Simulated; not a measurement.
# BiBrO (P1): convergence with ecutrho ratio

Aim: find how far ecutrho ratio must go before the results for BiBrO settle, at LDA. This setting moves, with any that are tied to it; all else stays.

Program: an electronic-structure code. These are calculated values, not measurements. Logs are shortened: lines on timing, memory, paths and dates and some standing lists are left out, and cuts for length are marked.

## (1) The cell of the first run

The typed cell holds 6 atoms: a = 3.916 Å, b = 3.916 Å, c = 8.077 Å, α = 90.00°, β = 90.00°, γ = 90.00°.

The cell isn't the ideal one: atoms moved at random, drawn with an rms of 0.05 Å.

## (2) With ecutrho ratio 4

File input.yaml:

```yaml
crystal:
  lattice:
    - [3.916, 0.0, 0.0]
    - [0.0, 3.916, 0.0]
    - [0.0, 0.0, 8.077]
  atoms:
    - { symbol: Bi, position: [0.498945, -0.001646, 0.839579] }
    - { symbol: Bi, position: [0.009309, 0.502605, 0.149458] }
    - { symbol: Br, position: [0.513071, -0.002303, 0.346012] }
    - { symbol: Br, position: [0.001209, 0.495859, 0.652511] }
    - { symbol: O, position: [0.501326, 0.502817, -0.005289] }
    - { symbol: O, position: [0.018116, 0.003909, -0.000453] }
hamiltonian:
  xc: lda
  pseudopotentials: { kind: paw }
kpoints:
  mp_grid: { grid: [5, 5, 3] }
scf:
  occupations: { method: gaussian, width: 0.1 }
output:
  forces: true
  stress: true
  eigenvalues: true
basis:
  ecutrho_ratio: 4
```

Potentials or basis: built-in PAW.

On the command line:

```console
> dft run input.yaml --threads 2 --pin off --max-ram 5632MiB --backend cpu --events-out ev --progress --plain --runs-dir out
```

Standard output:

```text
Warning: RAYON_NUM_THREADS=2 ignored (pool sized by the plan → 2); use --threads N
Engine: dft, aarch64-unknown-linux-gnu
Pseudopotentials: kind: paw
Pseudopotential: Bi, paw, valence charge 15, recommended cutoff 420 eV (normal), Bi.paw
Pseudopotential: Br, paw, valence charge 7, recommended cutoff 420 eV (normal), Br.paw
Pseudopotential: O, paw, valence charge 6, recommended cutoff 420 eV (normal), O.paw
Functional definition: SPW92
  exchange = slater_x
  correlation = pw_c
Crystal: 6 atoms, lattice volume = 123.861 Å³
Basis set: ecut = 420 eV, 2419 PW (Γ)
Bands: 34, of which v1, the nominal top of the filled ones, is band 28 counted from 1 (27 counted from 0)
Symmetry: 1 space group operations
Space group: P1 (ITA 1), of the structure as read, at distance tolerance 5.0e-5 Å
k-points: 38 of 75 (time reversal used)
Non-local potential: Bi, projectors of the file, l = 0: 2, l = 1: 2, l = 2: 2, l = 3: 2
Non-local potential: Br, projectors of the file, l = 0: 2, l = 1: 2, l = 2: 2
Non-local potential: O, projectors of the file, l = 0: 2, l = 1: 2, l = 2: 1
PAW form: soft (Blöchl's): semilocal exchange-correlation on the pseudo side does not see the compensation charge
PAW frozen core: Bi, regenerated for the run's functional, and the local potential with it (the file was generated under x = pbe(κ = 0.804, μ = 0.2195149727645171), c = pbe(β = 0.06672455060314922))
PAW frozen core: Br, regenerated for the run's functional, and the local potential with it (the file was generated under x = pbe(κ = 0.804, μ = 0.2195149727645171), c = pbe(β = 0.06672455060314922))
PAW frozen core: O, regenerated for the run's functional, and the local potential with it (the file was generated under x = pbe(κ = 0.804, μ = 0.2195149727645171), c = pbe(β = 0.06672455060314922))
PAW one-centre angular grid: Bi, 590 points (default); XC on 64 Gauss nodes
PAW one-centre angular grid: Br, 110 points (default); XC on 64 Gauss nodes
[... 19 lines left out ...]
E sigma→0 (E₀):  -30671.871970 eV
Fermi energy:    8.327849 eV
--- Per-component energies (eV) ---
  E_band       = -238.933876
  E_kinetic    = 1219.166569
  E_local      = -5435.716501  (includes V_loc(G=0)·N_el)
  E_nonlocal   = 1379.468859
  E_hartree    = 1981.633130
  E_xc         = -970.732971
  E_vxc        = -688.127009  (∫ρ·V_xc dr)
  E_paw        = -25321.042512  (= ΣΔE_a)
  E_vpaw       = -676.997142  (= ΣTr[D̂ρ^β])
  E_aug_tail   = 0.003939  (compensation charges beyond the density's cutoff)
  E_ewald      = -3525.249579
  E_core_change = 0.597096  (= ΣΔE_core)
  E_smearing   = -0.000000  (= −TS)
  E_closure    = 0.000000  (closes the sum)
  Σ components = -30671.871970   (vs F -30671.871970, Δ=0.00e0)
--- Forces (eV/Å), atoms counted from 1 ---
  atom   1  Bi     0.08898774     0.05716422     0.34575263
  atom   2  Bi    -0.02931031     0.00784283     0.02068746
  atom   3  Br    -0.06127346     0.02607687    -0.20893544
  atom   4  Br     0.09708787     0.04431338     0.11549710
  atom   5  O      0.28896363    -0.04769172    -0.00440865
  atom   6  O     -0.38448576    -0.08769264    -0.26862010
  max |Σ_I F_I| component: 3.03e-5 eV/Å
--- Stress (GPa, compression-positive) ---
       -2.958846      -0.008052      -0.656606
       -0.008052      -2.591172      -0.133726
       -0.656606      -0.133726      -2.350044
  P = ⅓ Tr σ = -2.6334 GPa (-26.334 kbar)
--- Band table (eV; the first three rows and the last of 38) ---
  k-point 0: bands = ["-14.8209", "-14.6499", "-14.6422", "-14.6330", "-14.6049", "-14.5905", "-14.5427", "-14.5295", "-14.5288", "-14.4904", "-11.1740", "-8.5444", "-6.4864", "-6.1880", "-2.4081", "-0.0507", "2.4646", "2.5291", "5.2869", "5.4085", "5.5070", "5.5278", "6.0966", "6.1704", "6.1763", "6.5034", "6.5361", "6.6051", "9.5411", "10.4370", "12.0754", "12.1736", "13.7351"]
  k-point 1: bands = ["-14.8209", "-14.6499", "-14.6422", "-14.6330", "-14.6049", "-14.5905", "-14.5427", "-14.5296", "-14.5288", "-14.4904", "-11.1727", "-8.5444", "-6.6084", "-6.0474", "-2.4176", "-0.0897", "2.4720", "2.5370", "5.2756", "5.3150", "5.3646", "5.4989", "6.0166", "6.0447", "6.2549", "6.7497", "6.7518", "6.9849", "9.3594", "9.8806", "11.9380", "12.0426", "13.7907"]
  k-point 2: bands = ["-14.8081", "-14.6593", "-14.6440", "-14.6245", "-14.6004", "-14.5877", "-14.5659", "-14.5335", "-14.5267", "-14.4945", "-10.8968", "-8.7306", "-6.3585", "-6.0733", "-2.5900", "-0.5872", "2.5551", "2.7921", "4.3866", "4.9729", "5.0951", "5.2834", "5.5439", "6.2970", "6.5734", "6.6661", "6.9281", "7.0066", "10.7110", "11.0302", "11.5147", "11.9104", "12.7770"]
  k-point 37: bands = ["-14.7909", "-14.7446", "-14.6299", "-14.6191", "-14.6100", "-14.5639", "-14.5515", "-14.5309", "-14.5131", "-14.5073", "-10.0241", "-9.2755", "-6.0548", "-5.8174", "-2.6683", "-1.9493", "2.3290", "2.9225", "3.9690", "4.0429", "4.7372", "5.4779", "5.6379", "5.9001", "6.2549", "6.3794", "6.7995", "7.0157", "10.5832", "11.4264", "12.0115", "12.4216", "12.9778"]
```

It took 8.7 s on 2 threads of Arm Neoverse V1, shared host; peak memory 0.39 GiB.

Results:

```yaml
Free_energy: -30671.8720 eV
Pressure: -2.6 GPa
Largest_force: 0.477 eV/Å
Band_gap_on_the_k_mesh: 2.06 eV, indirect (least direct gap 2.37 eV)
```

## (3) With ecutrho ratio 5

Edit input.yaml of step 2 so:

```diff
@@ -24,2 +24,2 @@
 basis:
-  ecutrho_ratio: 4
+  ecutrho_ratio: 5
```

Potentials or basis: built-in PAW.

On the command line:

```console
> dft run input.yaml --threads 2 --pin off --max-ram 5632MiB --backend cpu --events-out ev --progress --plain --runs-dir out
```

Run time: 8.7 s. Hardware: 2 threads of Arm Neoverse V1, shared host; peak memory 0.4 GiB.

Results:

```
Free energy            : -30671.8719 eV
Pressure               : -2.6 GPa
Largest force          : 0.477 eV/Å
Band gap on the k mesh : 2.06 eV, indirect (least direct gap 2.37 eV)
```

## (4) With ecutrho ratio 6

Edit input.yaml of step 3 so:

```diff
@@ -24,2 +24,2 @@
 basis:
-  ecutrho_ratio: 5
+  ecutrho_ratio: 6
```

On the command line:

```console
> dft run input.yaml --threads 2 --pin off --max-ram 5632MiB --backend cpu --events-out ev --progress --plain --runs-dir out
```

It took 8.7 s on 2 threads of Arm Neoverse V1, shared host; peak memory 0.41 GiB.

Results:

```yaml
Free_energy: -30671.8719 eV
Pressure: -2.6 GPa
Largest_force: 0.477 eV/Å
Band_gap_on_the_k_mesh: 2.06 eV, indirect (least direct gap 2.37 eV)
```

## (5) With ecutrho ratio 8

Edit input.yaml of step 4 so:

```diff
@@ -24,2 +24,2 @@
 basis:
-  ecutrho_ratio: 6
+  ecutrho_ratio: 8
```

On the command line:

```console
> dft run input.yaml --threads 2 --pin off --max-ram 5632MiB --backend cpu --events-out ev --progress --plain --runs-dir out
```

Run time: 8.8 s. Hardware: 2 threads of Arm Neoverse V1, shared host; peak memory 0.43 GiB.

It converged, with:

| Property | Result |
| --- | --- |
| Free energy | -30671.8719 eV |
| Pressure | -2.6 GPa |
| Largest force | 0.477 eV/Å |
| Band gap on the k mesh | 2.06 eV, indirect (least direct gap 2.37 eV) |

## (6) With ecutrho ratio 10

Edit input.yaml of step 5 so:

```diff
@@ -24,2 +24,2 @@
 basis:
-  ecutrho_ratio: 8
+  ecutrho_ratio: 10
```

Potentials or basis: built-in PAW.

On the command line:

```console
> dft run input.yaml --threads 2 --pin off --max-ram 5632MiB --backend cpu --events-out ev --progress --plain --runs-dir out
```

Run time: 8.9 s. Hardware: 2 threads of Arm Neoverse V1, shared host; peak memory 0.46 GiB.

It converged, with:

```yaml
Free_energy: -30671.8719 eV
Pressure: -2.6 GPa
Largest_force: 0.477 eV/Å
Band_gap_on_the_k_mesh: 2.06 eV, indirect (least direct gap 2.37 eV)
```

## (7) With ecutrho ratio 12

Edit input.yaml of step 6 so:

```diff
@@ -24,2 +24,2 @@
 basis:
-  ecutrho_ratio: 10
+  ecutrho_ratio: 12
```

On the command line:

```console
> dft run input.yaml --threads 2 --pin off --max-ram 5632MiB --backend cpu --events-out ev --progress --plain --runs-dir out
```

Run time: 8.9 s. Hardware: 2 threads of Arm Neoverse V1, shared host; peak memory 0.49 GiB.

It converged, with:

- Free energy: -30671.8719 eV
- Pressure: -2.6 GPa
- Largest force: 0.477 eV/Å
- Band gap on the k mesh: 2.06 eV, indirect (least direct gap 2.37 eV)

## (8) Result

| ecutrho ratio | energy less the tightest run, at zero smearing (meV/atom) | SCF cycles | CPU time (s) | peak memory (GiB) |
| --- | --- | --- | --- | --- |
| 4 | -0.01 | 7 | 17 | 0.39 |
| 5 | 0.00 | 7 | 17 | 0.4 |
| 6 | 0.00 | 7 | 17 | 0.41 |
| 8 | 0.00 | 7 | 17 | 0.43 |
| 10 | 0.00 | 7 | 17 | 0.46 |
| 12 | 0.00 | 7 | 18 | 0.49 |

Against the tightest run, the energy stays within 1 meV/atom from 4 on. The tightest run that finished is the yardstick and may itself not be fully converged.

Caveats: odd divisions of the mesh miss points on the zone boundary, where band edges often lie, so the gap on the mesh can be too wide; spin-orbit coupling is left out, which as a rule narrows the gap of such compounds by several tenths of an eV; the PAW data sets come from PBE, with cores solved anew for the run's functional, which leaves a small shift of forces and pressure.
